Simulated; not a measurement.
Ti2GeC:

```
CELL_PARAMETERS angstrom
3.08729 0.00000 0.00000
-1.54365 2.67367 0.00000
0.00000 0.00000 12.91561
ATOMIC_POSITIONS crystal
Ge 0.33333 0.66667 0.75000
Ge 0.66667 0.33333 0.25000
Ti 0.66667 0.33333 0.91066
Ti 0.33333 0.66667 0.08934
Ti 0.33333 0.66667 0.41066
Ti 0.66667 0.33333 0.58934
C 0.00000 0.00000 0.00000
C 0.00000 0.00000 0.50000
```

The cell is a database's computed one.

Base run:

```yaml
Program: an electronic-structure code
Functional: r2SCAN
Potentials_or_basis: built-in PAW
Cutoff: 500 eV
Density_cutoff: 2000 eV
k_mesh: 10 × 10 × 2
Occupations: fermi-dirac, width 0.05 eV
Spin: no spin polarisation
```

Its results: band gap on the k mesh none (metal or under the smearing width); pressure -0.4 GPa; largest force 0.139 eV/Å.

**Question.** The run is repeated on the same cell with these changes: functional from r2SCAN to PBEsol; cutoff from 500 eV to 420 eV; density cutoff from 2000 eV to 1680 eV. What comes out?

**Answer.** Band gap on the k mesh none (metal or under the smearing width); pressure -4.3 GPa; largest force 0.273 eV/Å.

Caveats: the PAW data sets come from PBE, with cores solved anew for the run's functional, which leaves a small shift of forces and pressure.

Not every run made on this cell is shown here.

Wall times with 8 atoms in the input: PBEsol band structure, 8 s on 4 threads of AMD EPYC 7R43 (Zen 3); r2SCAN band structure, 27 s on 4 threads of Intel Xeon at 2.5 GHz (Skylake/Cascade Lake). This isn't a like-for-like benchmark. The hosts were shared, so the times are rough. The program was a development build.
